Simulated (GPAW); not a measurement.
NbRu:

```xyz
2
Lattice="2.3289 -1.6371 0.0000 2.3289 1.6371 0.0000 -0.0145 0.0000 4.2371" Properties=species:S:1:pos:R:3 pbc="T T T"
Ru    2.3217    0.0000    2.1185
Nb    0.0000    0.0000    0.0000
```

The cell comes from a database or a generator and needn't be the stable form of this composition.

* Program: GPAW 26.7.0
* Task: relaxation of cell and atoms
* Functional: PBEsol
* Dispersion: D3(BJ)+ATM
* Potentials or basis: PAW data sets generated in the run's folder for this functional
* Cutoff: 600 eV
* Basis: pw
* k mesh: 7 × 7 × 4
* Occupations: fermi-dirac, width 0.05 eV
* Spin: no spin polarisation

At the start: pressure -15.7 GPa; volume 16.15 Å³/atom.

How do energy, volume and symmetry change on relaxing?

Over 11 steps the energy falls by 66.2 meV/atom and the volume is 14.97 Å³/atom (-7.4 %); space group Cmmm (No. 65, to 0.05 Å).

The path:
```
step  energy change (eV)  largest force (eV/Å)  pressure (GPa)  volume (Å³)
   1              0.0000                0.0000          -15.70        32.31
   2             -0.0840                0.0000           -8.76        31.23
   3             -0.1194                0.0000            1.09        29.97
   4             -0.1216                0.0000            0.47        30.02
   5             -0.1283                0.0000           -0.64        30.07
   6             -0.1288                0.0000           -0.27        30.00
   7             -0.1290                0.0000            0.00        29.96
   8             -0.1298                0.0000            0.49        29.89
   9             -0.1309                0.0000            0.90        29.83
  10             -0.1318                0.0000            0.72        29.85
  11             -0.1325                0.0000            0.10        29.93
```

Final structure:
```yaml
crystal:
  lattice:
    - [2.22242, -1.58085, 0.00387]
    - [2.22242, 1.58085, 0.00387]
    - [-0.00671, 0.00000, 4.25992]
  atoms:
    - { symbol: Ru, position: [0.50000, 0.50000, 0.50000] }
    - { symbol: Nb, position: [0.00000, 0.00000, 0.00000] }
```

Caveat: the k mesh is coarse (spacing up to 0.37 Å⁻¹), so the values aren't converged; the real-space grid changes only in steps as the cell moves; pairwise dispersion overbinds metals, which lowers pressure and volume.

The GPAW run behind this (2 atoms in its input) took 3.8 min of wall time on one thread of Arm Neoverse V2. The host was shared with other jobs.
